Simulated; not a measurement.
**NaFeO2-type RbLaS2**

**What was measured.** A measured cell of trigonal RbLaS2 (space group R-3m) at 293 K, from the Crystallography Open Database (1996), has a, c = 4.296, 22.930 Å and 30.54 Å³/atom.

Level of theory: DFT, PBEsol, scalar-relativistic, no spin polarisation; plane waves to 420 eV with PAW datasets, 8×8×8 k-mesh, Gaussian smearing of 0.05 eV; PAW files: the program's generated set soft_2.

```
CELL_PARAMETERS angstrom
2.13399 1.23206 7.54040
-2.13399 1.23206 7.54040
0.00000 -2.46413 7.54040
ATOMIC_POSITIONS crystal
Rb 0.50000 0.50000 0.50000
La 0.00000 0.00000 0.00000
S 0.26698 0.26698 0.26698
S 0.73302 0.73302 0.73302
```

The start was a prototype's sites filled with these elements; the Crystallography Open Database holds the compound in this structure.

The cell above was scaled in volume, and shape and atoms were relaxed at each volume within its symmetry. Energies are counted from the cell above.

Cell and atoms are those of this level's equilibrium.

```csv
V (Å³/atom),ΔE (meV/atom),P from the stress (GPa)
28.548,6.43,1.81
29.143,1.54,0.85
29.738,0.00,0.00
30.333,1.45,-0.76
30.928,5.55,-1.44
```

Problem. Do the energies and the pressures agree? Compare −ΔE/ΔV between neighbouring points (1 meV/Å³ = 0.1602 GPa) with the mean of their pressures.

Solution. 
```json
{"interval (Å³/atom)": "28.55 to 29.14", "−ΔE/ΔV (GPa)": "1.3", "mean P (GPa)": "1.3"}
{"interval (Å³/atom)": "29.14 to 29.74", "−ΔE/ΔV (GPa)": "0.4", "mean P (GPa)": "0.4"}
{"interval (Å³/atom)": "29.74 to 30.33", "−ΔE/ΔV (GPa)": "-0.4", "mean P (GPa)": "-0.4"}
{"interval (Å³/atom)": "30.33 to 30.93", "−ΔE/ΔV (GPa)": "-1.1", "mean P (GPa)": "-1.1"}
```
They differ by 0.01 GPa at most.

Problem. What do the two routes give for V0, B0 and B0′?

Solution. A third-order Birch–Murnaghan fit of the energies: V0 = 29.74 Å³/atom, B0 = 40 GPa, B0′ = 4.9. A polynomial of P in ln V, with B = −dP/d ln V at P = 0: V0 = 29.74 Å³/atom, B0 = 40 GPa, B0′ = 4.8.

B0·V0 = 40.1 GPa × 29.74 Å³ = 7.45 eV/atom sets the scale: near the minimum ΔE ≈ ½ B0 V0 x², with x = V/V0 − 1, and a pressure of 0.4 GPa squeezes the volume by about 1 %. At the ends of the curve: x = −4.0 % predicts 5.9 meV/atom and the run gives 6.4; x = +4.0 % predicts 6.0 meV/atom and the run gives 5.5. Compression costs more and expansion less than the parabola says, since the crystal stiffens as it shrinks; B0′ measures that.

**Comparison.** The computed cell (4.268, 22.621 Å, 29.74 Å³/atom) differs from the database's by −2.6 % in volume, about −0.9 % in length. PBEsol was built to cure PBE's overestimate of volumes, and the static lattice lacks thermal expansion.

No spin–orbit coupling, a notable omission for heavy elements.

Wall-clock times with 4 atoms in the input, where recorded: PBEsol single point, 15 s; PBEsol fixed-volume relaxation (4 runs), 19 to 20 s each. They ran on 4 threads (processor not recorded). Each time covers all that its run computed. The program was a development build.
